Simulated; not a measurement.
Input and command of a calculation (plane waves; scalar-relativistic PAW potentials unless the input names others):

```yaml
crystal:
  lattice:
    - [0.0, 1.7592398735, 1.7592398735]
    - [1.7592398735, 0.0, 1.7592398735]
    - [1.7592398735, 1.7592398735, 0.0]
  atoms:
    - { symbol: Ni, position: [0.0, 0.0, 0.0], spin: 0.84 }
basis:
  ecutwfc: 420
kpoints:
  mp_grid: { grid: [20, 20, 20] }
hamiltonian:
  xc: lda+u
scf:
  occupations: { method: gaussian, width: 0.1 }
  max_iter: 100
output:
  forces: true
  eigenvalues: true
  stress: true
magnetization:
  spin_polarized: true
```

```bash
dft run input.yaml --threads 4 --pin off --max-ram 8192MiB --backend cpu --events-out ev --progress --plain --runs-dir out
```

Q: What will the program do with this input?

A: The program refuses it, because of an unknown functional (hamiltonian.xc: "pbe" → "lda+u"). With the sound run's settings it is accepted.

Abridged log:
```
Error: YAML parse error: error: line 13 column 7: hamiltonian.xc: unknown variant `lda+u`, expected one of `lda`, `lda-pw`, `pw92`, `pbe`, `pbesol`, `rpbe`, `revpbe`, `blyp`, `pbe0`, `revpbe0`, `b3lyp`, `b3lyp5`, `hse06`, `wpbeh`, `hiss`, `lc_wpbe`, `cam_b3lyp`, `hf`, `r2scan`, `r2scanh`, `r2scan0`, `r2scan50`
  --> <input>:13:7
   |
11 |   mp_grid: { grid: [20, 20, 20] }
12 | hamiltonian:
13 |   xc: lda+u
   |       ^ hamiltonian.xc: unknown variant `lda+u`, expected one of `lda`, `lda-pw`, `pw92`, `pbe`, `pbesol`, `rpbe`, `revpbe`, `blyp`, `pbe0`, `revpbe0`, `b3lyp`, `b3lyp5`, `hse06`, `wpbeh`, `hiss`, `lc_wpbe`, `cam_b3lyp`, `hf`, `r2scan`, `r2scanh`, `r2scan0`, `r2scan50`
14 | scf:
15 |   occupations: { method: gaussian, width: 0.1 }
   |
```